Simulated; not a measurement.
Level of theory: DFT PBEsol, scalar-relativistic, plane waves, PAW.

Plane waves to 420 eV, a k mesh through Γ of 15×15×6 on the computed 4-atom cell and Gaussian smearing (0.10 eV); no spin polarisation.

Structure with the computed forces (eV/Å) in the last three columns:

```xyz
4
Lattice="3.1687 0.0000 0.0000 -1.5843 2.7442 0.0000 0.0000 0.0000 8.9686" Properties=species:S:1:pos:R:3:forces:R:3 pbc="T T T" pressure_GPa=0.50
Ta    0.0000    0.0000    4.4843    0.0000    0.0000    0.0000
In    1.5843    0.9147    0.0000    0.0000    0.0000    0.0000
S     1.5843    0.9147    6.1480    0.0000    0.0000   -0.8750
S     1.5843    0.9147    2.8206    0.0000    0.0000    0.8750
```

Stress tensor (GPa, compression positive):

```
 4.73  0.00  0.00
 0.00  4.73  0.00
 0.00  0.00 -7.96
```

Spin–orbit coupling is left out, which can shift energies with elements as heavy as these.

Run time: the PBEsol single point behind this (4 atoms in its input) took 15 s of wall time on one thread (processor not recorded). The program was a development build.
